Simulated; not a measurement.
Crystal: Sb.

```
Sb
1.0
    -1.57654    1.57654    2.71194
     1.57654   -1.57654    2.71194
     1.57654    1.57654   -2.71194
Sb
1
Direct
  0.00000 0.00000 0.00000
```

This isn't the form of Sb at room conditions, which is rhombohedral.

```yaml
Program: an electronic-structure code
Task: relaxation of cell and atoms
Functional: RPBE
Dispersion: D3(BJ)
Potentials_or_basis: built-in PAW
Cutoff: "420 eV (not typed: the program's choice for these potentials)"
k_mesh: 12 × 12 × 12
Occupations: fermi-dirac, width 0.05 eV
Spin: no spin polarisation
```

At the start: volume 26.96 Å³/atom.

Where does the relaxation end?

It ends after 17 steps and the volume is 19.96 Å³/atom (-26.0 %); space group Fm-3m (No. 225, to 0.05 Å).

Step by step:
```csv
step,energy change (eV),largest force (eV/Å),volume (Å³)
1,0.0000,0.0000,26.96
2,-0.4058,0.0000,23.46
3,-0.5877,0.0000,21.12
4,-0.6297,0.0000,19.94
5,-0.6307,0.0000,20.07
6,-0.6316,0.0000,20.10
7,-0.6317,0.0000,20.06
8,-0.6317,0.0000,20.04
9,-0.6319,0.0000,20.03
10,-0.6324,0.0000,20.01
11,-0.6339,0.0000,19.97
12,-0.6370,0.0000,19.77
13,-0.6375,0.0000,19.97
14,-0.6396,0.0000,19.97
15,-0.6403,0.0000,19.97
16,-0.6403,0.0000,19.96
17,-0.6388,0.0000,19.96
```

Final structure:
```cif
data_structure
_symmetry_space_group_name_H-M 'P 1'
_symmetry_Int_Tables_number 1
_cell_length_a 3.0449
_cell_length_b 3.0449
_cell_length_c 3.0449
_cell_angle_alpha 119.996
_cell_angle_beta 119.996
_cell_angle_gamma 90.007
_cell_volume 19.96
loop_
_atom_site_label
_atom_site_type_symbol
_atom_site_fract_x
_atom_site_fract_y
_atom_site_fract_z
_atom_site_occupancy
Sb1 Sb 0.00000 0.00000 0.00000 1
```

Caveat: the volume moved by over 15 %; the plane-wave basis is chosen anew once the cell has moved, so the energies of steps on either side of that aren't comparable; pairwise dispersion overbinds metals, which lowers pressure and volume; the PAW data sets come from PBE, with cores solved anew for the run's functional, which leaves a small shift of forces and pressure.

Time and hardware: the RPBE+D3(BJ) cell relaxation behind this needed 48 s of wall time on 2 threads of Arm Neoverse N1, with a peak memory of 0.36 GiB. Command: `dft run input.yaml --threads 2 --pin off --max-ram 5632MiB --backend cpu --events-out ev --progress --plain --runs-dir out`. The host was shared, so the time is rough. The program was a development build.
